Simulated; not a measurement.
## AgCl (Chlorargyrite) under changes of volume

One of the cells (20.458 Å³/atom); the others are scaled copies at fixed shape and fractional positions:

```
CELL_PARAMETERS angstrom
0.00000 2.73500 2.73500
2.73500 0.00000 2.73500
2.73500 2.73500 0.00000
ATOMIC_POSITIONS crystal
Ag 0.00000 0.00000 0.00000
Cl 0.50000 0.50000 0.50000
```

```yaml
Program: an electronic-structure code
Functional: r2SCAN
Potentials_or_basis: all-electron LAPW, scalar-relativistic
Cutoff: 217 eV (chosen from the basis error)
Basis_error_allowed: 0.001 eV/atom
k_mesh: 8 × 8 × 8
Occupations: fermi-dirac, width 0.05 eV
Spin: no spin polarisation
```

| volume (Å³/atom) | energy over the lowest point (meV/atom) | pressure (GPa) | gap on the mesh (eV) |
| --- | --- | --- | --- |
| 19.231 | ? | ? | ? |
| 19.640 | 24.55 | 5.1 | 1.49 |
| 20.049 | 13.44 | 3.6 | 1.49 |
| 20.458 | 5.91 | 2.3 | 1.48 |
| 20.868 | 1.54 | 1.1 | 1.48 |
| 21.277 | 0.00 | 0.1 | 1.48 |
| 21.686 | 0.96 | -0.8 | 1.48 |

Task: What does the run at 19.231 Å³/atom give?

Result: Energy over the lowest point 39.68 meV/atom; pressure 6.8 GPa; gap on the mesh 1.50 eV.

Worked out: A Birch-Murnaghan fit of order 3 (a polynomial in V^(-2/3)) to the other rows has its minimum at 21.32 Å³/atom with B0 = V·E''(V) = 50 GPa and B' = 5.2. It gives 39.69 meV/atom at 19.231 Å³/atom, against the run's 39.68, and -dE/dV = 6.8 GPa, against 6.8. A straight line through the other rows of the gap, of slope -0.116 eV per unit of ln V, extrapolates to 1.49 eV, against the run's 1.50.

Energies are extrapolated to zero smearing.

A mesh can miss the band edges. Spin-orbit coupling on Ag is left out.

Run times: 7 timed runs behind this (r2SCAN single point; inputs of 2 atoms) took 8.4 to 8.6 s of wall time each (median 8.5 s), on one thread of Arm Neoverse V1. Launch command: `dft run input.yaml --threads 1 --pin off --max-ram 3072MiB --backend cpu --events-out ev --progress --plain --runs-dir out`. The hosts were shared with other jobs. The program was a development build.
